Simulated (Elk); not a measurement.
## MoSe2 in Elk: the effect of functional

Crystal: MoSe2.

```
Mo Se
1.0
     3.28800    0.00000    0.00000
    -1.64400    2.84749    0.00000
     0.00000    0.00000   12.90000
Mo Se
2 4
Direct
  0.66667 0.33333 0.75000
  0.33333 0.66667 0.25000
  0.66667 0.33333 0.37500
  0.33333 0.66667 0.87500
  0.66667 0.33333 0.12500
  0.33333 0.66667 0.62500
```

Alike in all runs:

| Quantity | Value |
| --- | --- |
| Program | Elk 11.2.3 (patched build) |
| Task | band structure |
| Potentials or basis | APW+lo |
| rgkmax | 8 |
| k mesh | 7 × 7 × 2 |
| Occupations | fermi-dirac, width 0.05 eV |
| Spin | no spin polarisation |

Question: One run gave: gap on the mesh 1.15 eV. Which functional did it use?
A. RPBE
B. TB-mBJ
C. LDA
D. BLYP
E. PBEsol

Answer: B.

```tsv
functional	gap on the mesh (eV)
LDA	0.97
PBEsol	1.00
RPBE	1.07
BLYP	1.04
TB-mBJ	1.15
```

Caveats: the mesh misses the band edges, which the band path finds closer together; some core charge leaks from the spheres; this is a model potential without an energy functional, so only levels have meaning (some runs).

Runs at the PBE level aren't shown here.

Wall time of the runs with 6 atoms in the input: LDA band structure, 42 s; RPBE band structure, 46 s; PBEsol band structure, 48 s; BLYP band structure, 55 s; TB-mBJ band structure, 7.4 min. They ran on 8 threads of Arm Neoverse V2. Launch command: `OMP_NUM_THREADS=8 elk`. This isn't a like-for-like benchmark. The hosts were shared, so the times are rough.
